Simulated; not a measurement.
An input and the part of its output that reports the observables at the nuclei.

The cell is a Materials Project structure (computed, not necessarily an observed phase).

```yaml
crystal:
  lattice:
    - [7.57808362, 0.0, 0.0]
    - [0.0, 6.16315276, 0.0]
    - [0.0, 0.0, 7.07198742]
  atoms:
    - { symbol: V, position: [0.67085028, 0.25, 0.73422737] }
    - { symbol: V, position: [0.82914972, 0.75, 0.23422737] }
    - { symbol: V, position: [0.17085028, 0.25, 0.76577263] }
    - { symbol: V, position: [0.32914972, 0.75, 0.26577263] }
    - { symbol: P, position: [0.61976571, 0.75, 0.61989461] }
    - { symbol: P, position: [0.88023429, 0.25, 0.11989461] }
    - { symbol: P, position: [0.11976571, 0.75, 0.88010539] }
    - { symbol: P, position: [0.38023429, 0.25, 0.38010539] }
    - { symbol: O, position: [0.54917056, 0.25, 0.49698642] }
    - { symbol: O, position: [0.62550817, 0.55095508, 0.74726897] }
    - { symbol: O, position: [0.62550817, 0.94904492, 0.74726897] }
    - { symbol: O, position: [0.63068669, 0.75, 0.15818088] }
    - { symbol: O, position: [0.71587218, 0.25, 0.99042895] }
    - { symbol: O, position: [0.78412782, 0.75, 0.49042895] }
    - { symbol: O, position: [0.86931331, 0.25, 0.65818088] }
    - { symbol: O, position: [0.87449183, 0.05095508, 0.24726897] }
    - { symbol: O, position: [0.87449183, 0.44904492, 0.24726897] }
    - { symbol: O, position: [0.95082944, 0.75, 0.99698642] }
    - { symbol: O, position: [0.04917056, 0.25, 0.00301358] }
    - { symbol: O, position: [0.12550817, 0.55095508, 0.75273103] }
    - { symbol: O, position: [0.12550817, 0.94904492, 0.75273103] }
    - { symbol: O, position: [0.13068669, 0.75, 0.34181912] }
    - { symbol: O, position: [0.45082944, 0.75, 0.50301358] }
    - { symbol: O, position: [0.28412782, 0.75, 0.00957105] }
    - { symbol: O, position: [0.36931331, 0.25, 0.84181912] }
    - { symbol: O, position: [0.37449183, 0.05095508, 0.25273103] }
    - { symbol: O, position: [0.37449183, 0.44904492, 0.25273103] }
    - { symbol: O, position: [0.21587218, 0.25, 0.50957105] }
kpoints:
  mp_grid: { grid: [3, 4, 3] }
scf:
  occupations: { method: fermi_dirac, width: 0.02 }
hamiltonian:
  xc: r2scan
  pseudopotentials: { kind: paw }
output:
  forces: true
  stress: true
  populations: true
  efg:
    quadrupole_moments_barn: { V: -0.052, O: -0.02558 }
    contact_densities: true
```

```sh
dft run input.yaml --threads 1 --pin off --max-ram 2560MiB --backend cpu --events-out ev --progress --plain --runs-dir out
```

Of the output, the block on the nuclei alone is shown; the set-up, the SCF iterations, energies, forces and stress are cut. One atom of each set with nearly equal values is shown.

```
--- PAW observables at the nuclei: V_zz in 10²¹ V/m², potentials from the cell's mean, atoms counted from 1 ---
  atom   1  V  V_zz =    +1.518002   η = 0.8527   by run symmetry: allowed   C_q = -1.9087 MHz
            electrostatic potential = -2683.583565 V   contact ρ = 65947.173218 e/Å³
  atom   5  P  V_zz =    +1.444958   η = 0.6835   by run symmetry: allowed
            electrostatic potential = -1487.946694 V   contact ρ = 15981.387544 e/Å³
  atom   9  O  V_zz =    +9.921729   η = 0.1021   by run symmetry: allowed   C_q = -6.1368 MHz
            electrostatic potential = -620.220578 V   contact ρ = 2150.800587 e/Å³
  atom  10  O  V_zz =    +9.946627   η = 0.2903   by run symmetry: allowed   C_q = -6.1522 MHz
            electrostatic potential = -620.273791 V   contact ρ = 2151.119065 e/Å³
  atom  12  O  V_zz =    -1.006833   η = 0.5517   by run symmetry: allowed   C_q = +0.6227 MHz
            electrostatic potential = -619.635947 V   contact ρ = 2157.206305 e/Å³
  atom  13  O  V_zz =    +9.233571   η = 0.0512   by run symmetry: allowed   C_q = -5.7112 MHz
            electrostatic potential = -620.007674 V   contact ρ = 2151.568582 e/Å³
```

The run took 1.8 min of wall time (1.8 min of CPU time) and 1.4 GiB at its peak, on 1 thread of Arm Neoverse V2 (aarch64; 8 cores open to the job, memory cap 2.5 GiB, no GPU), a shared host with a load of 0.5 a core.

The largest force is 1.0 eV/Å, so the atoms aren't at the calculated equilibrium and relaxing them would move these values.
